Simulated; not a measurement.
# La3Te4: further runs on the relaxed cell

One table from this session's results is given with a row withheld; the runs are named, their logs left out.

Method: DFT PBE, scalar-relativistic, plane waves, PAW.

**The starting structure**

Symmetry: I-43d, No. 220, cubic system. Conventional cell: a = 9.689 Å, b = 9.689 Å, c = 9.689 Å, α = 90.00°, β = 90.00°, γ = 90.00°. La (site symmetry -4) is surrounded by 8 Te at 3.28 to 3.43 Å. Te (site symmetry 3) has 6 La at 3.28 to 3.43 Å as nearest neighbours.

As a file:

```cif
data_structure
_symmetry_space_group_name_H-M 'P 1'
_symmetry_Int_Tables_number 1
_cell_length_a 8.3910
_cell_length_b 8.3910
_cell_length_c 8.3910
_cell_angle_alpha 109.471
_cell_angle_beta 109.471
_cell_angle_gamma 109.471
_cell_volume 454.81
loop_
_atom_site_label
_atom_site_type_symbol
_atom_site_fract_x
_atom_site_fract_y
_atom_site_fract_z
_atom_site_occupancy
La1 La 0.25000 0.62500 0.37500 1
La2 La 0.37500 0.25000 0.62500 1
La3 La 0.75000 0.87500 0.12500 1
La4 La 0.12500 0.75000 0.87500 1
La5 La 0.62500 0.37500 0.25000 1
La6 La 0.87500 0.12500 0.75000 1
Te1 Te 0.15228 0.15228 0.15228 1
Te2 Te 0.84772 0.50000 0.00000 1
Te3 Te 0.50000 0.00000 0.34772 1
Te4 Te 0.00000 0.84772 0.50000 1
Te5 Te 0.34772 0.50000 0.00000 1
Te6 Te 0.65228 0.65228 0.65228 1
Te7 Te 0.00000 0.34772 0.50000 1
Te8 Te 0.50000 0.00000 0.84772 1
```

This cell was relaxed beforehand with the same method: volume 32.49 Å³/atom, gap on the mesh none (metal).

The first run:

input.yaml reads:

```yaml
crystal:
  lattice:
    - [-4.8445746326, 4.8445746326, 4.8445746326]
    - [4.8445746326, -4.8445746326, 4.8445746326]
    - [4.8445746326, 4.8445746326, -4.8445746326]
  atoms:
    - { symbol: La, position: [0.25, 0.625, 0.375] }
    - { symbol: La, position: [0.375, 0.25, 0.625] }
    - { symbol: La, position: [0.75, 0.875, 0.125] }
    - { symbol: La, position: [0.125, 0.75, 0.875] }
    - { symbol: La, position: [0.625, 0.375, 0.25] }
    - { symbol: La, position: [0.875, 0.125, 0.75] }
    - { symbol: Te, position: [0.1522768032, 0.1522768032, 0.1522768032] }
    - { symbol: Te, position: [0.8477231968, 0.5, 0.0] }
    - { symbol: Te, position: [0.5, 0.0, 0.3477231968] }
    - { symbol: Te, position: [0.0, 0.8477231968, 0.5] }
    - { symbol: Te, position: [0.3477231968, 0.5, 0.0] }
    - { symbol: Te, position: [0.6522768032, 0.6522768032, 0.6522768032] }
    - { symbol: Te, position: [0.0, 0.3477231968, 0.5] }
    - { symbol: Te, position: [0.5, 0.0, 0.8477231968] }
basis:
  ecutwfc: 420
kpoints:
  mp_grid: { grid: [6, 6, 6] }
hamiltonian:
  xc: pbesol
scf:
  occupations: { method: gaussian, width: 0.1 }
output:
  forces: true
  stress: true
  eigenvalues: true
relax:
  adjacent_minimum: "off"
  f_tol: 0.005
  max_steps: 50
  cell: { stress_tol: 0.05 }
```

Launch:

```sh
$ dft run input.yaml --threads 8 --pin off --max-ram 22528MiB --backend cpu --events-out ev --progress --plain --runs-dir out
```

Steps of the session up to this table: Relaxing with PBEsol; Relaxing with PBE+D3(BJ); Relaxing with LDA; The cell under r2SCAN.

One of the session's tables, all rows but one given; the rest of the session is left out.

It belongs to the step «Relaxed cells side by side». 

| functional | a (Å) | b (Å) | c (Å) | volume (Å³/atom) |
| --- | --- | --- | --- | --- |
| PBE | 8.391 | 8.391 | 8.391 | 32.49 |
| PBEsol | 8.249 | 8.249 | 8.249 | 30.86 |
| PBE+D3(BJ) | 8.270 | 8.270 | 8.270 | 31.10 |
| LDA | ? | ? | ? | ? |
| r2SCAN | 8.415 | 8.415 | 8.415 | 32.76 |

**Question.** Estimate the row for LDA.

**Answer.** a (Å): 8.184; b (Å): 8.184; c (Å): 8.184; volume (Å³/atom): 30.14. In the column «a (Å)» it is the lowest.

Wall times with 14 atoms in the input, where recorded: PBE cell relaxation, 42 s; PBEsol cell relaxation, 48 s; PBE+D3(BJ) cell relaxation, 49 s; LDA cell relaxation, 56 s; r2SCAN cell relaxation, 71 s. They ran on 8 threads of Intel Xeon 6975P-C (Granite Rapids). Each time covers all that its run computed. The hosts were shared, and the program was a development build.
